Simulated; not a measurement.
## A series in volume scale on C

All results are calculated. Periodic Kohn-Sham DFT of a crystal at fixed atoms, scaled to volume_scale times the given cell; pressure positive in compression, energy less spherical unpolarised free atoms, largest_vzz the field gradient of largest size among the nuclei.

The cell before it is scaled or strained (space group R-3m, No. 166):
```
CELL_PARAMETERS angstrom
1.22800 0.70900 3.34700
-1.22800 0.70900 3.34700
0.00000 -1.41800 3.34700
ATOMIC_POSITIONS crystal
C 0.16400 0.16400 0.16400
C 0.83600 0.83600 0.83600
```

Settings of every row: method frozen-core PAW; functional PBEsol; relativity scalar; k mesh 17x17x17; filling fermi-dirac; smearing width 0.03 eV; wave cutoff 420 eV; paw set soft_2.

Atom start moment: 0 on all atoms.

Limits: PAW files made with PBE; a layered crystal: even scaling strains the bonds within the layers, so this curve is stiffer than the crystal under pressure; small gap, it may come from the mesh.

```csv
row,volume scale,V (Å³/atom),pressure (GPa),largest V_zz (1e21 V/m^2)
1,0.94,8.218,?,?
2,0.96,8.393,13.691,2.656
3,0.98,8.567,7.14,2.558
4,0.99,8.655,4.081,2.51
5,1,8.742,1.16,2.462
6,1.01,8.83,-1.632,2.415
7,1.02,8.917,-4.3,2.368
8,1.04,9.092,-9.286,2.274
9,1.06,9.267,-13.839,2.182
```

Question: what pressure and largest V_zz should row 1 give?

Worked fit of pressure. Take u = (V_r/V)^(2/3) − 1 with V_r = 8.786 Å³ an atom, which is twice the finite (Eulerian) strain; such expansions in the strain, on which the Birch-Murnaghan equation of state is built, carry the rest volume and the bulk modulus. The shown rows have u = 0.03098, 0.01697, 0.01007, 0.00335, -0.00332, -0.00982, -0.02257, -0.03491. Least squares give pressure = −0.2555 + 421.213 × u + 924.67 × u² GPa; a straight line predicts inner rows, each left out in turn, worse (root mean square 0.3 against 0.013 GPa). The rows lie off it by 0.010, -0.019, 0.001, -0.006, 0.012, 0.003, 0.005, -0.006 (root mean square 0.0094 GPa). The pressure vanishes at u = 0.0006, or V = 8.778 Å³ an atom, and there the bulk modulus at fixed shape and fractions is B = −V dP/dV = (2/3)(1 + u) dP/du = 282 GPa. Letting shape and atoms relax would as a rule lower it, by much in layered, chain or molecular crystals. The withheld row has u = 0.04556, so the fit gives −0.2555 + 421.213 × (0.04556) + 924.67 × (0.04556)² = 20.854 GPa.

The calculation gave 20.872 GPa. The fit lies 0.018 GPa (0.052 % of the column's range) below it; its largest miss of a shown row is 0.019 GPa. This row lies beyond the range of the fit.

Worked fit of largest V_zz. Take t = volume scale − 1. The shown rows have t = -0.04, -0.02, -0.01, 0, 0.01, 0.02, 0.04, 0.06. Least squares give largest V_zz = 2.4623 − 4.77 × t + 1.66 × t² 1e21 V/m^2; a straight line predicts inner rows, each left out in turn, worse (root mean square 0.0012 against 0.00038 1e21 V/m^2). All shown rows lie on it to the printed digit. The withheld row has t = -0.06, so the fit gives 2.4623 − 4.77 × (-0.06) + 1.66 × (-0.06)² = 2.754 1e21 V/m^2.

The calculation gave 2.754 1e21 V/m^2. The fit meets it to the printed digit. This row lies beyond the range of the fit.

Cost: 9 timed runs behind this (inputs of 2 atoms) took 2.2 to 26 s of wall time each (median 3.2 s), on one thread of Arm Neoverse V2 or Intel Xeon 6975P-C (Granite Rapids). Launch command: `dft run input.yaml --threads 1 --pin off --max-ram 3072MiB --backend cpu --events-out ev --progress --plain --runs-dir out`. The hosts were shared, so the times are rough. The program was a development build.
